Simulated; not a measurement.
# SnO2: the effect of functional

Crystal: SnO2.

```
Sn O
1.0
     0.00000    2.60802    2.60802
     2.60802    0.00000    2.60802
     2.60802    2.60802    0.00000
Sn O
1 2
Direct
  0.00000 0.00000 0.00000
  0.75000 0.75000 0.75000
  0.25000 0.25000 0.25000
```

Measurements of this composition are mostly on another form, of space group No. 136.

The cell isn't the ideal one: volume scaled by 1.04.

Alike in all runs:

| Quantity | Value |
| --- | --- |
| Program | unnamed code |
| Task | single point |
| Potentials or basis | all-electron LAPW, scalar-relativistic |
| Basis error allowed | 0.002 eV/atom |
| k mesh | 9 × 9 × 9 |
| Occupations | fermi-dirac, width 0.05 eV |
| Spin | no spin polarisation |

| functional | cutoff | pressure (GPa) |
| --- | --- | --- |
| LDA | 308 eV (chosen from the basis error) | -18.0 |
| PBEsol | 308 eV (chosen from the basis error) | -13.3 |
| r2SCAN | 309 eV (chosen from the basis error) | ? |

Q: What does the run with functional r2SCAN give?

A: Pressure -15.9 GPa.

Wall times with 3 atoms in the input: LDA single point, 4.9 s; PBEsol single point, 5.5 s; r2SCAN single point, 7 s. They ran on 2 threads of AMD EPYC 7R13 (Zen 3). This isn't a like-for-like benchmark. The hosts were shared with other jobs. The program was a development build.
